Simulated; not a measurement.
Input and command of a calculation (plane waves; scalar-relativistic PAW potentials unless the input names others):

```yaml
crystal:
  lattice:
    - [3.8431561775, 0.0, 0.0]
    - [0.0, 5.5120982641, 0.0]
    - [0.0, 0.0, 3.8372545966]
  atoms:
    - { symbol: Cd, position: [0.5, 0.5, 0.2528721608] }
    - { symbol: Cd, position: [0.0, 0.0, 0.7471278392] }
    - { symbol: S, position: [0.5, 0.0, 0.3086841337] }
    - { symbol: S, position: [0.0, 0.5, 0.6913158663] }
basis:
  ecutwfc: 420
kpoints:
  mp_grid: { grid: [10, 8, 10] }
hamiltonian:
  xc: pbe
scf:
  occupations: { method: fermi_dirac, width: 0.3 }
  n_extra_bands: 0
  max_iter: 100
output:
  forces: true
  eigenvalues: true
  stress: true
```

```bash
dft run input.yaml --threads 1 --pin off --max-ram 1331MiB --backend cpu --events-out ev --progress --plain --runs-dir out
```

**Question.** What will the program do with this input?

**Answer.** The program refuses it, because of too few bands (scf.n_extra_bands: not typed → 0). Also changed, but not at fault: scf.occupations: {"method": "gaussian", "width": 0.05} → {"method": "fermi_dirac", "width": 0.3}. With the sound run's settings it is accepted.

Abridged log:
```
Error: inconsistent input (scf.n_extra_bands, scf.occupations.method): n_bands = 26 leaves no empty band above the 26 bands per channel that the deck's 52 electrons occupy, and the occupations search for the Fermi level (a smearing at a finite width, or tetrahedra): a level found among occupied bands alone can fill a metal as an insulator; raise scf.n_extra_bands until at least 27 bands are solved (omitted, it auto-derives to 35) (see scf.n_extra_bands in the input reference)
```